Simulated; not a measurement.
Runs of the program on TiNi. Symmetry: Pm-3m, No. 221, cubic system. The conventional cell has a = 2.988 Å, b = 2.988 Å, c = 2.988 Å, α = 90.00°, β = 90.00°, γ = 90.00°. Ni (site symmetry m-3m) has 8 Ti at 2.59 Å as nearest neighbours. Around Ti (site symmetry m-3m) lie 8 Ni at 2.59 Å. The cell comes from a database or a generator and needn't be the stable form of this composition.

```tsv
task	level	cell	k mesh	cutoff (eV)	basis error allowed	pressure (GPa)	moment (μB)	V0 of scaled cells (Å³/atom)	relaxed volume (Å³/atom)	B0 (GPa)
relaxation of cell and atoms	LDA	relaxed	7 × 7 × 7	-	0.001 eV/atom	0.0	0.00	-	12.66	-
equation of state	PBEsol	as given	9 × 9 × 9	-	0.0005 eV/atom	-	-	13.10	-	(a)
relaxation of cell and atoms	BLYP	relaxed	9 × 9 × 9	-	0.001 eV/atom	0.0	0.00	-	(b)	-
equation of state	LDA	as given	9 × 9 × 9	-	0.001 eV/atom	-	-	12.67	-	190
relaxation of cell and atoms	PBEsol	relaxed	9 × 9 × 9	-	0.001 eV/atom	0.0	0.00	-	(c)	-
relaxation of cell and atoms	LDA	relaxed	9 × 9 × 9	-	0.001 eV/atom	0.0	0.00	-	12.67	-
relaxation of cell and atoms	BLYP+D4	relaxed	9 × 9 × 9	-	0.001 eV/atom	0.0	0.00	-	13.53	-
phonons	PBEsol	as given	7 × 7 × 7	297	0.001 eV/atom	-	0.00	-	-	-
```

Alike in all rows: potentials or basis all-electron LAPW, scalar-relativistic; spin collinear, ferromagnetic start; smearing fermi-dirac 0.05 eV.

Task: Fill in the values left out.

Result: (a) 176; (b) 14.11; (c) 13.10.

Caveats: the k mesh is thin for a metal, which can move the energy by tens of meV per atom (some runs); a metal's response needs a denser mesh (some runs); the program listed the state as in doubt (some runs).

Not every run made on this cell is shown here.

Wall times: LDA cell relaxation (2 runs, 2 atoms), 20 to 21 s each; PBEsol phonon run, 27 s; BLYP+D4 cell relaxation (2 atoms), 29 s; PBEsol cell relaxation (2 atoms), 33 s; LDA equation of state (2 atoms), 50 s; BLYP cell relaxation (2 atoms), 54 s; PBEsol equation of state (2 atoms), 89 s. They ran on 2 threads of various Arm Neoverse and Intel Xeon processors. The times give a sense of scale, and aren't a controlled comparison. The hosts were shared, so the times are rough. The program was a development build.
